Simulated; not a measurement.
**Sc2Al: how settings move the results**

One table from this session's results is given with a row withheld; the runs are named, their logs left out.

Method: DFT PBEsol, scalar-relativistic, plane waves, PAW for the base; runs at other levels say so in their headings and inputs.

### Starting point

The structure is hexagonal, space group P6_3/mmc (No. 194). The conventional cell has a = 4.893 Å, b = 4.893 Å, c = 6.161 Å, α = 90.00°, β = 90.00°, γ = 120.00°. Sc (site symmetry -3m) has 8 Sc at 3.08 to 3.22 Å and 6 Al at 3.22 Å in its first shell of neighbours. Sc (site symmetry -6m2) is surrounded by 5 Al at 2.82 to 3.08 Å and 6 Sc at 3.22 Å. Around Al (site symmetry -6m2) lie 11 Sc at 2.82 to 3.22 Å.

Coordinates:

```xyz
6
Lattice="4.8926 0.0000 0.0000 -2.4463 4.2371 0.0000 0.0000 0.0000 6.1614" Properties=species:S:1:pos:R:3 pbc="T T T"
Sc    0.0000    0.0000    0.0000
Sc    0.0000    0.0000    3.0807
Sc    0.0000    2.8248    4.6211
Sc    2.4463    1.4124    1.5404
Al    0.0000    2.8248    1.5404
Al    2.4463    1.4124    4.6211
```

Source of the structure: the Materials Project (structure only). It is taken as it stands there.

The first run:

Input file input.yaml:

```yaml
crystal:
  lattice:
    - [4.8926114005, 0.0, 0.0]
    - [-2.4463057002, 4.2371257637, 0.0]
    - [0.0, 0.0, 6.16142057]
  atoms:
    - { symbol: Sc, position: [0.0, 0.0, 0.0] }
    - { symbol: Sc, position: [0.0, 0.0, 0.5] }
    - { symbol: Sc, position: [0.33333333, 0.66666667, 0.75] }
    - { symbol: Sc, position: [0.66666667, 0.33333333, 0.25] }
    - { symbol: Al, position: [0.33333333, 0.66666667, 0.25] }
    - { symbol: Al, position: [0.66666667, 0.33333333, 0.75] }
basis:
  ecutwfc: 420
kpoints:
  mp_grid: { grid: [6, 6, 4] }
hamiltonian:
  xc: pbesol
scf:
  occupations: { method: gaussian, width: 0.1 }
output:
  forces: true
  stress: true
  eigenvalues: true
```

Started as:

```sh
dft run input.yaml --threads 1 --pin off --max-ram 2560MiB --backend cpu --events-out ev --progress --plain --runs-dir out
```

Steps of the session up to this table: Probe: one point at the start; The base run, for reference; Functional: LDA; Functional: PBE; Functional: r2SCAN.

One table of the session follows, with a row left open; its other results are not shown here.

It belongs to the step «What the functional changes». 

```
functional  pressure (GPa)
    PBEsol            -2.1
       LDA            -4.6
       PBE             0.2
    r2SCAN               ?
```

Estimate the missing values for r2SCAN.

As computed: pressure (GPa): -0.1. In the column «pressure (GPa)» it lies between PBEsol (-2.1) and PBE (0.2).

Wall time of the runs with 6 atoms in the input, where recorded: PBEsol single point (2 runs), 4.9 to 22 s each; PBE single point, 15 s; LDA single point, 17 s; r2SCAN single point, 34 s. They ran on one thread of Arm Neoverse V2 or Intel Xeon Platinum 8259CL (Skylake/Cascade Lake). This isn't a like-for-like benchmark. The hosts were shared, and the program was a development build.
